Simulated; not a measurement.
BaLiF3:

```
Ba F Li
1.0
     3.98858    0.00000    0.00000
     0.00000    3.98858    0.00000
     0.00000    0.00000    3.98858
Ba F Li
1 3 1
Cartesian
  0.0000 0.0000 0.0000
  1.9943 0.0000 1.9943
  1.9943 1.9943 0.0000
  0.0000 1.9943 1.9943
  1.9943 1.9943 1.9943
```

The cell comes from a database or a generator and needn't be the stable form of this composition.

Base run:

* Program: an electronic-structure code
* Functional: r2SCAN
* Potentials or basis: built-in PAW
* Cutoff: 500 eV (not typed: the program's choice for these potentials)
* k mesh: 7 × 7 × 7
* Occupations: fermi-dirac, width 0.05 eV
* Spin: no spin polarisation

Its results: band gap on the k mesh 7.39 eV, direct; pressure -0.4 GPa.

Problem. The run is repeated on the same cell with these changes: functional from r2SCAN to PBEsol; cutoff from 500 eV (not typed: the program's choice for these potentials) to 420 eV (not typed: the program's choice for these potentials). What comes out?

Solution. Band gap on the k mesh 6.59 eV, direct; pressure -1.7 GPa.

r2SCAN gives the wider gap, since meta-GGAs in the generalised Kohn-Sham scheme recover part of the derivative discontinuity.

Caveats: spin-orbit coupling is left out, which moves the levels of the heavy elements; the PAW data sets come from PBE, with cores solved anew for the run's functional, which leaves a small shift of forces and pressure.

Wall time of the runs with 5 atoms in the input: PBEsol band structure, 8.6 s; r2SCAN band structure, 18 s. They ran on 2 threads of Intel Xeon at 2.5 GHz (Skylake/Cascade Lake). Launch command: `dft run input.yaml --threads 2 --pin off --max-ram 5632MiB --backend cpu --events-out ev --progress --plain --runs-dir out`. This isn't a like-for-like benchmark. The hosts were shared, so the times are rough. The program was a development build.
